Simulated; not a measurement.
Predict the output of the script below (the DFT code, driven from Python).

Input file `sio2.extxyz`:
```text
9
Lattice="4.91636 0.0 0.0 -2.45818 4.25769265 0.0 0.0 0.0 5.4084" Properties=species:S:1:pos:R:3 pbc="T T T"
Si    2.30936178    0.00000000    3.60560000
Si   -1.15468089    1.99996597    1.80280000
Si    1.30349911    2.25772668    0.00000000
O     1.37535171    1.13927340    4.24873087
O     3.24204444    0.62145282    2.44593087
O     2.75714385    2.49696643    0.64313087
O     0.29896385    1.76072622    1.15966913
O    -1.08282829    3.11841925    2.96246913
O     0.78386444    3.63623983    4.76526913
```

The script, `vcrelax.py`:
```python
"""Variable-cell relaxation of SiO2."""

import dft as az
from ase.data import atomic_numbers
import numpy as np
import spglib

def edges_and_angles(cell):
    cell = np.asarray(cell)
    a, b, c = np.linalg.norm(cell, axis=1)
    cosines = cell[1] @ cell[2] / (b * c), cell[0] @ cell[2] / (a * c), cell[0] @ cell[1] / (a * b)
    return (a, b, c, *np.degrees(np.arccos(cosines)))

system = az.Crystal.from_extxyz("sio2.extxyz")

# only the volume may change
base = system.calculation()
base = base.functional(az.Functional.LDA)
base = base.pseudopotentials("paw")
base = base.kpoints(4, 4, 3)
base = base.occupations(az.OccupationsMethod.COLD, width=0.01)
base = base.relax(force_tolerance=0.01, fix_cell=["shape"])
steps = []


def collect(event):
    if event["event"] == "relax_step":
        steps.append(event["data"])


result = base.session().plan().execute(on_event=collect)
summary = result.report
for s in steps:
    flag = "" if s["accepted"] else "  (rejected)"
    print("step %2d  E = %.5f eV  largest force component = %.4f eV/A%s" % (s["step"], s["lagrangian_ev"], s["allowed_force_max_ev_ang"], flag))

first, last = steps[0], steps[-1]
symbols = [site.symbol for site in result.lattice.sites]
print(f"energy gained {first['lagrangian_ev'] - last['lagrangian_ev']:.4f} eV in {len(steps) - 1} steps")
for label, vectors in (("before", first["cell_ang"]), ("after", result.lattice.cell_ang)):
    print(label, "a b c (A) {:.4f} {:.4f} {:.4f}  angles {:.2f} {:.2f} {:.2f}".format(*edges_and_angles(vectors)), f" V = {abs(np.linalg.det(vectors)):.3f} A^3")
print("final stress xx yy zz (GPa, compression positive):", np.round(np.diag(summary["stress_gpa"]), 3) + 0.0)

print("atom   start x y z (A)              end x y z (A)")
for symbol, a, b in zip(symbols, first["positions_ang"], last["positions_ang"]):
    print(f"{symbol:3s}", " ".join(f"{v:8.4f}" for v in a), "  ", " ".join(f"{v:8.4f}" for v in b))

change = np.array(last["positions_ang"]) @ np.linalg.inv(last["cell_ang"]) - np.array(first["positions_ang"]) @ np.linalg.inv(first["cell_ang"])
moved = np.linalg.norm(change @ np.array(last["cell_ang"]), axis=1)
print("displacement within the cell, strain taken out (A):", " ".join(f"{s}:{d:.3f}" for s, d in zip(symbols, moved)))

fractions = [site.position_frac for site in result.lattice.sites]
numbers = [atomic_numbers[s] for s in symbols]
for tolerance in (1e-3, 1e-2, 1e-1):
    print(f"space group at {tolerance} A:", spglib.get_spacegroup((result.lattice.cell_ang, fractions, numbers), symprec=tolerance))

for key in ("converged", "n_iterations", "n_electrons", "n_kpoints", "n_pw", "n_symmetry_ops", "free_energy_ev", "fermi_energy_ev"):
    print(f"{key:18s} {summary[key]}")

print(base.to_python())
```

`python vcrelax.py` gives:
```text
DeckWarning: basis.ecutwfc = 420 eV, auto-derived from the records' recommended cutoffs: set by Si (normal level)
step  1  E = -5168.15051 eV  largest force component = 0.0367 eV/A
step  2  E = -5168.15364 eV  largest force component = 0.0370 eV/A
step  3  E = -5168.16042 eV  largest force component = 0.0484 eV/A
step  4  E = -5168.16906 eV  largest force component = 0.0515 eV/A
step  5  E = -5168.17185 eV  largest force component = 0.0174 eV/A
step  6  E = -5168.17188 eV  largest force component = 0.0026 eV/A
step  7  E = -5168.16108 eV  largest force component = 0.0026 eV/A
step  8  E = -5168.16382 eV  largest force component = 0.0007 eV/A
step  9  E = -5168.16134 eV  largest force component = 0.0007 eV/A
energy gained 0.0108 eV in 8 steps
before a b c (A) 4.9164 4.9164 5.4084  angles 90.00 90.00 120.00  V = 113.211 A^3
after a b c (A) 4.8718 4.8718 5.3594  angles 90.00 90.00 120.00  V = 110.163 A^3
final stress xx yy zz (GPa, compression positive): [-0.097 -0.097  0.072]
atom   start x y z (A)              end x y z (A)
Si    2.3094   0.0000   3.6056      2.2652  -0.0000   3.5730
Si   -1.1547   2.0000   1.8028     -1.1326   1.9617   1.7865
Si    1.3035   2.2577   0.0000      1.3033   2.2574   0.0000
O     1.3754   1.1393   4.2487      1.3323   1.1633   4.1748
O     3.2420   0.6215   2.4459      3.1982   0.5721   2.3883
O     2.7571   2.4970   0.6431      2.7772   2.4837   0.6018
O     0.2990   1.7607   1.1597      0.3413   1.7355   1.1846
O    -1.0828   3.1184   2.9625     -1.1036   3.0558   2.9711
O     0.7839   3.6362   4.7653      0.7623   3.6470   4.7576
displacement within the cell, strain taken out (A): Si:0.023 Si:0.023 Si:0.023 O:0.058 O:0.058 O:0.058 O:0.058 O:0.058 O:0.058
space group at 0.001 A: P3_221 (154)
space group at 0.01 A: P3_221 (154)
space group at 0.1 A: P3_221 (154)
converged          True
n_iterations       5
n_electrons        48.0
n_kpoints          9
n_pw               2171
n_symmetry_ops     6
free_energy_ev     -5168.161344381929
fermi_energy_ev    5.360553703072268
(
    az.Lattice.of(((4.91636, 0.0, 0.0), (-2.45818, 4.25769265, 0.0), (0.0, 0.0, 5.4084)))
    .atom("Si", (0.469729999430473, 0.0, 0.6666666666666666))
    .atom("Si", (4.6273550149661603e-10, 0.469730000355944, 0.3333333333333333))
    .atom("Si", (0.5302700001067916, 0.5302699996440561, 0.0))
    .atom("O", (0.41354000008373076, 0.2675800001674616, 0.7855799996302049))
    .atom("O", (0.7324200004200963, 0.1459600001893044, 0.45224666629687155))
    .atom("O", (0.8540399994961729, 0.586459999643234, 0.11891333296353819))
    .atom("O", (0.26757999985293895, 0.413540000356766, 0.2144200003697951))
    .atom("O", (0.14595999991626923, 0.7324199998325384, 0.5477533337031285))
    .atom("O", (0.5864600002307918, 0.8540399998106956, 0.8810866670364618))
    .calculation()
    .kpoints(4, 4, 3)
    .functional("lda")
    .pseudopotentials(kind="paw")
    .occupations(method="cold", width=0.01)
    .relax(force_tolerance=0.01, cell=True, fix_cell=("shape",))
)
```
(Warnings from the package without file and line.)

Reading the output:
- Total energies depend on the potentials; only differences at equal settings carry meaning. A total without «per atom» is that of the cell as typed.
- An absolute Fermi energy rests on an arbitrary zero of the periodic potential and has no direct meaning.
- Energies along a relaxation are free energies. Rows at an unchanged volume are solved on a plane-wave basis chosen afresh for that cell, so the energy jumps there and such rows are no steps of the walk.
- In a crystal with a gap the Fermi level's place inside it depends on smearing and mesh.
- The structure is a deposited one; some such entries were measured under pressure or heat, so a shift against it needn't be the functional's error alone.
- Run time: 13 s on 1 thread of INTEL(R) XEON(R) PLATINUM 8581C CPU @ 2.30GHz (Emerald Rapids) (shared host), peak memory 0.42 GiB.

(Lines on the test bed's own set-up are left out of the output.)
